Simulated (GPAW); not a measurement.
ZrS:

```
CELL_PARAMETERS angstrom
0.00000 2.62500 2.62500
2.62500 0.00000 2.62500
2.62500 2.62500 0.00000
ATOMIC_POSITIONS crystal
Zr 0.00000 0.00000 0.00000
S 0.50000 0.50000 0.50000
```

| Item | Value |
| --- | --- |
| Program | GPAW 26.7.0 |
| Task | relaxation of cell and atoms |
| Functional | BLYP |
| Dispersion | D3(BJ) |
| Potentials or basis | PAW data sets generated in the run's folder for this functional |
| Cutoff | 600 eV |
| Basis | pw |
| k mesh | 9 × 9 × 9 |
| Occupations | fermi-dirac, width 0.05 eV |
| Spin | no spin polarisation |

At the start: pressure -6.0 GPa; volume 18.09 Å³/atom.

Task: How do energy, volume and symmetry change on relaxing?

Result: Over 4 steps the energy falls by 15.9 meV/atom and the volume is 17.25 Å³/atom (-4.6 %); space group Fm-3m (No. 225, to 0.05 Å).

Step by step:
| step | energy change (eV) | largest force (eV/Å) | pressure (GPa) | volume (Å³) |
| --- | --- | --- | --- | --- |
| 1 | 0.0000 | 0.0000 | -6.01 | 36.18 |
| 2 | -0.0165 | 0.0000 | -4.31 | 35.65 |
| 3 | -0.0316 | 0.0000 | 0.29 | 34.43 |
| 4 | -0.0317 | 0.0000 | -0.01 | 34.50 |

Final structure:
```xyz
2
Lattice="0.0000 2.5839 2.5839 2.5839 0.0000 2.5839 2.5839 2.5839 0.0000" Properties=species:S:1:pos:R:3 pbc="T T T"
Zr    0.0000    0.0000    0.0000
S     2.5839    2.5839    2.5839
```

Caveat: the real-space grid changes only in steps as the cell moves; pairwise dispersion overbinds metals, which lowers pressure and volume.

The BLYP+D3(BJ) cell relaxation behind this (2 atoms in its input) needed 49 s of wall time on one thread of Arm Neoverse V2. The host was shared, so the time is rough.
